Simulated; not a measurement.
Runs of the program on SnO. It takes space group P4/nmm (No. 129, tetragonal). The conventional cell has a = 3.814 Å, b = 3.814 Å, c = 4.887 Å, α = 90.00°, β = 90.00°, γ = 90.00°. Around Sn (site symmetry 4mm) lie 4 O at 2.23 Å. Around O (site symmetry -4m2) lie 4 Sn at 2.23 Å. The cell is a database's computed one.

| level | potentials or basis | spin | cell | k mesh | gap on the mesh (eV) | pressure (GPa) | largest force (eV/Å) |
| --- | --- | --- | --- | --- | --- | --- | --- |
| PBE | all-electron LAPW, scalar-relativistic | off | as given | 7 × 7 × 6 | 0.37 | 3.6 | (a) |
| PBEsol | all-electron LAPW, relativistic spinors | SOC, no magnetisation | as given | 5 × 5 × 4 | - | -0.6 | 0.07 |
| PBEsol | all-electron LAPW, scalar-relativistic | off | as given | 5 × 5 × 4 | - | -0.5 | 0.07 |
| PBEsol | all-electron LAPW, scalar-relativistic | off | as given | 7 × 7 × 6 | 0.36 | -0.6 | 0.07 |
| LDA | all-electron LAPW, scalar-relativistic | off | as given | 7 × 7 × 6 | 0.46 | -3.3 | 0.24 |
| r2SCAN | all-electron LAPW, scalar-relativistic | off | as given | 7 × 7 × 6 | 0.50 | (b) | (c) |
| PBEsol | all-electron LAPW, scalar-relativistic | off | strain_xy = 0 | 7 × 7 × 6 | 0.36 | -0.6 | 0.07 |

Alike in all rows: task band structure; cutoff (eV) 318; smearing fermi-dirac 0.05 eV; basis error allowed 0.002 eV/atom.

Q: Estimate the missing entries.

A: (a) 0.37; (b) -0.4; (c) 0.13.

Caveats: spin-orbit coupling is left out, which moves the levels of the heavy elements (some runs); the mesh misses the band edges, which the band path finds closer together (some runs).

A k mesh can miss the band edges, and rows without SOC leave out spin-orbit coupling on Sn.

Wall-clock times with 4 atoms in the input: PBEsol band structure (3 runs), 12 to 26 s each; LDA band structure, 28 s; PBE band structure, 28 s; r2SCAN band structure, 32 s; PBEsol band structure with spin-orbit coupling, 92 s. They ran on 2 threads of Arm Neoverse V2. The times give a sense of scale, and aren't a controlled comparison. The hosts were shared, so the times are rough. The program was a development build.
